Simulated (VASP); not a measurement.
# WC (I4/mmm) in VASP: a series of runs

The runs below take WC through single point, with PBEsol.

All numbers are computed with VASP 6.6.1; they aren't measurements. Logs are shortened: lines on timing, memory, paths and dates and some standing lists are left out, and cuts for length are marked.

### 1 Starting point

The structure is tetragonal, space group I4/mmm (No. 139). Conventional cell: a = 2.918 Å, b = 2.918 Å, c = 4.952 Å, α = 90.00°, β = 90.00°, γ = 90.00°. W (site symmetry 4/mmm) is surrounded by 4 C at 2.06 Å. C (site symmetry 4/mmm) is surrounded by 4 W at 2.06 Å.

Measurements of this composition are mostly on another form, of space group No. 187.

### 2 Single point, PBEsol

INCAR

```
SYSTEM = WC
PREC = Accurate
ENCUT = 520
EDIFF = 1E-6
ISMEAR = 0
SIGMA = 0.15
LREAL = .FALSE.
LASPH = .TRUE.
NELM = 80
ALGO = Fast
ISIF = 2
LWAVE = .FALSE.
LCHARG = .TRUE.
GGA = PS
LELF = .TRUE.
LVHAR = .TRUE.
NBANDS = 16
```

KPOINTS

```
Automatic mesh
0
G
  20 20 20
  0 0 0
```

POSCAR

```
WC
1.0
    0.0000000000      2.0633946440      2.4760735727
    2.0633946440      0.0000000000      2.4760735727
    2.0633946440      2.0633946440      0.0000000000
W C
1 1
Direct
    0.0000000000      0.0000000000      0.0000000000
    0.5000000000      0.5000000000      0.5000000000
```

Potentials or basis: VASP PAW PBE potentials, release 64 (W_sv, C).

Run with:

```sh
$ cat potpaw_PBE.64/W_sv/POTCAR potpaw_PBE.64/C/POTCAR > POTCAR
$ mpirun -np 1 vasp_std > vasp.out
```

OUTCAR:

```text
SYSTEM = WC
   PREC = Accurate
   ENCUT = 520
   EDIFF = 1E-6
   ISMEAR = 0
   LREAL = .FALSE.
   LASPH = .TRUE.
   NELM = 80
   ISIF = 2
   GGA = PS

 ion  position               nearest neighbor table
   1  0.000  0.000  0.000-   2 2.06   2 2.06   2 2.06   2 2.06   2 2.48   2 2.48
   2  0.500  0.500  0.500-   1 2.06   1 2.06   1 2.06   1 2.06   1 2.48   1 2.48

  LATTYP: Found a body centered tetragonal cell.
 ALAT       =     2.9180806901
 C/A-ratio  =     1.6970562748

  Lattice vectors:

 A1 = (  -2.0633946440,   0.0000000000,   2.4760735727)
 A2 = (   2.0633946440,   0.0000000000,   2.4760735727)
 A3 = (   0.0000000000,   2.0633946440,  -2.4760735727)

Analysis of symmetry for initial positions (statically):
=====================================================================
 Subroutine PRICEL returns:
 Original cell was already a primitive cell.

 Routine SETGRP: Setting up the symmetry group for a
 body centered tetragonal supercell.

 Subroutine GETGRP returns: Found 16 space group operations
 (whereof 16 operations were pure point group operations)
 out of a pool of 16 trial point group operations.

The static configuration has the point symmetry D_4h.

Analysis of symmetry for dynamics (positions and initial velocities):
=====================================================================
 Subroutine PRICEL returns:
 Original cell was already a primitive cell.

 Routine SETGRP: Setting up the symmetry group for a
 body centered tetragonal supercell.

 Subroutine GETGRP returns: Found 16 space group operations
 (whereof 16 operations were pure point group operations)
 out of a pool of 16 trial point group operations.

The dynamic configuration has the point symmetry D_4h.

 Subroutine INISYM returns: Found 16 space group operations
 (whereof 16 operations are pure point group operations),
 and found     1 'primitive' translations

----------------------------------------------------------------------------------------

                                     Primitive cell

  volume of cell :      21.0842

  direct lattice vectors                    reciprocal lattice vectors
     0.000000000  2.063394644  2.476073573    -0.242319132  0.242319132  0.201932610
     2.063394644  0.000000000  2.476073573     0.242319132 -0.242319132  0.201932610
     2.063394644  2.063394644  0.000000000     0.242319132  0.242319132 -0.201932610

  length of vectors
     3.223125470  3.223125470  2.918080690     0.397761113  0.397761113  0.397761113

  position of ions in fractional coordinates (direct lattice)
     0.000000000  0.000000000  0.000000000
     0.500000000  0.500000000  0.500000000

  ion indices of the primitive-cell ions
[... 80 lines left out ...]
   NFREE  =      0    steps in history (QN), initial steepest desc. (CG)
   ISIF   =      2    stress and relaxation
   ISYM   =      2    0-nonsym 1-usesym 2-fastsym
   POTIM  = 0.5000    time-step for ionic-motion
   TEBEG  =    0.0;   TEEND  =   0.0 temperature during run
   PSTRESS=    0.0 pullay stress
   NELECT =      18.0000    total number of electrons
   NUPDOWN=      -1.0000    fix difference up-down
   EMIN   =  10.00;   EMAX   =-10.00  energy-range for DOS
   EFERMI =   0.00;   METHOD = LEGACY
   ISMEAR =     0;   SIGMA  =   0.15  broadening in eV -4-tet -1-fermi 0-gaus
   EFERMI_NEDOS =   21; number of points for ismear=-14 and -15
   IALGO  =     68    algorithm
   IMIX   =      4    mixing-type and parameters
     AMIX     =   0.40;   BMIX     =  1.00
     AMIX_MAG =   1.60;   BMIX_MAG =  1.00
  volume/ion in A,a.u.               =      10.54        71.14
  Fermi-wavevector in a.u.,A,eV,Ry     =   1.553029  2.934800 32.815887  2.411900
  Thomas-Fermi vector in A             =   2.657319
   LORBIT       =      0    0 simple, 1 ext, 2 COOP (PROOUT), +10 PAW based schemes
   GGA     = PS    functional components
   LHFCALC =     F    Hartree Fock is set to
   AEXX    =    0.0000 exact exchange contribution
   IVDW    =     0    specifies the selected vdW correction
   LEPSILON=     F    determine dielectric tensor
   LRPA    =     F    only Hartree local field effects (RPA)
 non-spin polarized calculation
 RMM-DIIS sequential band-by-band and
 Gauss-broadening in eV      SIGMA  =   0.15
  energy-cutoff  :      520.00
  volume of cell :       21.08
 maximum number of plane-waves:       583
   NGX = 11   NGY = 11   NGZ = 11

 number of electron      17.9999999 magnetization

 Free energy of the ion-electron system (eV)
  ---------------------------------------------------
  ext. energy  EPLUGINS =         0.00000000
  ---------------------------------------------------
  free energy    TOTEN  =       -22.35926672 eV

  energy without entropy =      -22.34707638  energy(sigma->0) =      -22.35317155

 E-fermi :  12.0987     XC(G=0): -13.7859

 val. band max:       12.0926568498   @ k =  -0.4000   0.3000   0.0500
 cond. band min:      12.0995304113   @ k =  -0.2500   0.1500   0.3500
 fundamental gap:      0.0068735615
 Fermi energy:        12.0987382176

 k-point     1 :       0.0000    0.0000    0.0000
  band No.  band energies     occupation
      1     -63.0186      2.00000
      2     -27.0843      2.00000
      3     -27.0435      2.00000
      4     -27.0435      2.00000
      5      -3.6348      2.00000
      6       8.0300      2.00000
[... 433 lines left out ...]
      3     -27.1739      2.00000
      4     -27.0146      2.00000
      5      -0.1192      2.00000
      6       3.8706      2.00000
[... 8 lines left out ...]
     15      24.4117      0.00000
     16      26.9883      0.00000

 [... further k-points ...]

------------------------ aborting loop because EDIFF is reached ----------------------------------------

  FORCE on cell =-STRESS in cart. coord.  units (eV):
  Direction    XX          YY          ZZ          XY          YZ          ZX
  --------------------------------------------------------------------------------------
  -------------------------------------------------------------------------------------
  Total        5.1110405      5.1110405     -4.4134136      0.0000000     -0.0000000      0.0000000
  in kB      388.3843868    388.3843868   -335.3722110      0.0000000     -0.0000000      0.0000000
  external PRESSURE =     147.1321875 kB  Pullay stress =       0.0000000 kB

 VOLUME and BASIS-vectors are now :
 -----------------------------------------------------------------------------
  energy-cutoff  :      520.00
  volume of cell :       21.08
      direct lattice vectors                 reciprocal lattice vectors
     0.000000000  2.063394644  2.476073573    -0.242319132  0.242319132  0.201932610
     2.063394644  0.000000000  2.476073573     0.242319132 -0.242319132  0.201932610
     2.063394644  2.063394644  0.000000000     0.242319132  0.242319132 -0.201932610

 POSITION                                       TOTAL-FORCE (eV/Angst)
 -----------------------------------------------------------------------------------
      0.00000      0.00000      0.00000         0.000000      0.000000     -0.000000
      2.06339      2.06339      2.47607        -0.000000     -0.000000      0.000000
 -----------------------------------------------------------------------------------
    total drift:                                0.000000     -0.000000     -0.000000

  FREE ENERGIE OF THE ION-ELECTRON SYSTEM (eV)
  ---------------------------------------------------
  free  energy   TOTEN  =       -22.3592667182 eV

  energy  without entropy=      -22.3470763751  energy(sigma->0) =      -22.35317155
```

Run time: 62 s. Hardware: 1 thread of Intel Xeon 6975P-C (Granite Rapids), shared host; peak memory 0.31 GiB.

What came out:

```
Free energy            : -22.3593 eV
Pressure               : 14.7 GPa
Band gap on the k mesh : none (metal or under the smearing width)
```

Levels at points of the mesh, in eV from the Fermi level:
```csv
k point,band 6,band 7,band 8,band 9,band 10,band 11,band 12,band 13
"(0.00, 0.00, 0.00)",-4.07,-2.78,-1.67,-1.67,-1.39,-0.69,-0.69,0.16
"(0.50, 0.00, 0.00)",-9.75,-6.96,-6.63,0.95,1.79,3.03,4.57,6.18
"(0.50, 0.50, 0.00)",-6.49,-5.72,-1.56,-1.56,0.97,2.21,2.21,4.03
"(0.50, 0.00, 0.50)",-5.50,-4.66,-2.69,-2.48,0.47,0.99,3.58,6.81
```

Caveat: the PAW data sets were made with another functional, which shifts forces and pressure a little.

### 3 Single point, PBEsol

This run uses another cell than the first one, of the same volume but with other edges.

INCAR

```
SYSTEM = WC
ALGO = Fast
EDIFF = 1E-6
ENCUT = 520
GGA = PS
ISIF = 2
ISMEAR = 0
LASPH = .True.
LCHARG = .True.
LELF = .True.
LREAL = .False.
LVHAR = .True.
LWAVE = .False.
NBANDS = 16
NELM = 60
PREC = Accurate
SIGMA = 0.15
```

KPOINTS

```
k-points
0
Gamma
  20 20 20
  0 0 0
```

POSCAR

```
WC
1.0
    0.0000000000      2.3147445612      1.9675328770
    2.3147445612      0.0000000000      1.9675328770
    2.3147445612      2.3147445612      0.0000000000
W C
1 1
Direct
    0.0000000000      0.0000000000      0.0000000000
    0.5000000000      0.5000000000      0.5000000000
```

Potentials or basis: VASP PAW PBE potentials, release 64 (W_sv, C).

Run with:

```sh
$ cat potpaw_PBE.64/W_sv/POTCAR potpaw_PBE.64/C/POTCAR > POTCAR
$ mpirun -np 1 vasp_std > vasp.out
```

It took 60 s on 1 thread of Intel Xeon 6975P-C (Granite Rapids), shared host; peak memory 0.31 GiB.

The run converged. Its results:

| Property | Result |
| --- | --- |
| Free energy | -22.1989 eV |
| Pressure | 12.6 GPa |
| Band gap on the k mesh | none (metal or under the smearing width) |

Stress tensor (GPa, compression positive):
```
-28.15   0.00   0.00
  0.00 -28.15   0.00
  0.00   0.00  94.23
```

Levels at points of the mesh, in eV from the Fermi level:
```csv
k point,band 6,band 7,band 8,band 9,band 10,band 11,band 12,band 13
"(0.00, 0.00, 0.00)",-3.16,-3.16,-1.85,-1.32,-1.29,-1.29,-1.29,-0.29
"(0.50, 0.00, 0.00)",-9.77,-6.89,-6.81,0.53,2.05,3.05,4.72,7.26
"(0.50, 0.50, 0.00)",-5.81,-3.94,-3.18,-3.18,1.30,2.18,2.18,6.27
"(0.50, 0.00, 0.50)",-6.07,-5.51,-2.27,-1.51,0.09,1.56,2.78,4.88
```

Caveat: the PAW data sets were made with another functional, which shifts forces and pressure a little.

### 4 Single point, PBEsol

This run uses another cell than the first one, of the same volume but with other edges.

INCAR

```
SYSTEM = WC
  ALGO = Fast
  EDIFF = 1E-7
  ENCUT = 520
  GGA = PS
  ISIF = 2
  ISMEAR = 0
  LASPH = .TRUE.
  LCHARG = .FALSE.
  LREAL = .FALSE.
  LWAVE = .FALSE.
  NBANDS = 16
  NELM = 100
  PREC = Accurate
  SIGMA = 0.15
```

KPOINTS

```
k-points
0
G
  20 20 20
  0 0 0
```

POSCAR

```
WC
1.0
    0.0000000000      2.3820151171      1.8579717913
    2.3820151171      0.0000000000      1.8579717913
    2.3820151171      2.3820151171      0.0000000000
W C
1 1
Direct
    0.0000000000      0.0000000000      0.0000000000
    0.5000000000      0.5000000000      0.5000000000
```

Run with:

```sh
$ cat potpaw_PBE.64/W_sv/POTCAR potpaw_PBE.64/C/POTCAR > POTCAR
$ mpirun -np 1 vasp_std > vasp.out
```

It took 85 s on 1 thread of Intel Xeon 6975P-C (Granite Rapids), shared host; peak memory 0.32 GiB.

It converged, with:

| Quantity | Value |
| --- | --- |
| Free energy | -20.9291 eV |
| Pressure | 40.8 GPa |
| Band gap on the k mesh | none (metal or under the smearing width) |

Stress tensor (GPa, compression positive):
```
-31.58   0.00   0.00
  0.00 -31.58   0.00
  0.00   0.00 185.66
```

Levels at points of the mesh, in eV from the Fermi level:
```csv
k point,band 6,band 7,band 8,band 9,band 10,band 11,band 12,band 13
"(0.00, 0.00, 0.00)",-3.19,-3.19,-2.27,-2.26,-1.51,-1.51,-0.46,0.40
"(0.50, 0.00, 0.00)",-9.75,-7.27,-7.23,0.31,2.59,3.88,4.57,6.98
"(0.50, 0.50, 0.00)",-5.81,-3.55,-3.55,-2.71,1.70,1.98,1.98,6.32
"(0.50, 0.00, 0.50)",-6.25,-5.21,-2.22,-0.68,-0.63,1.29,2.68,4.83
```

Caveat: the pressure on the cell as given is tens of GPa; the PAW data sets were made with another functional, which shifts forces and pressure a little. Spin-orbit coupling is left out, which matters for the levels of W.
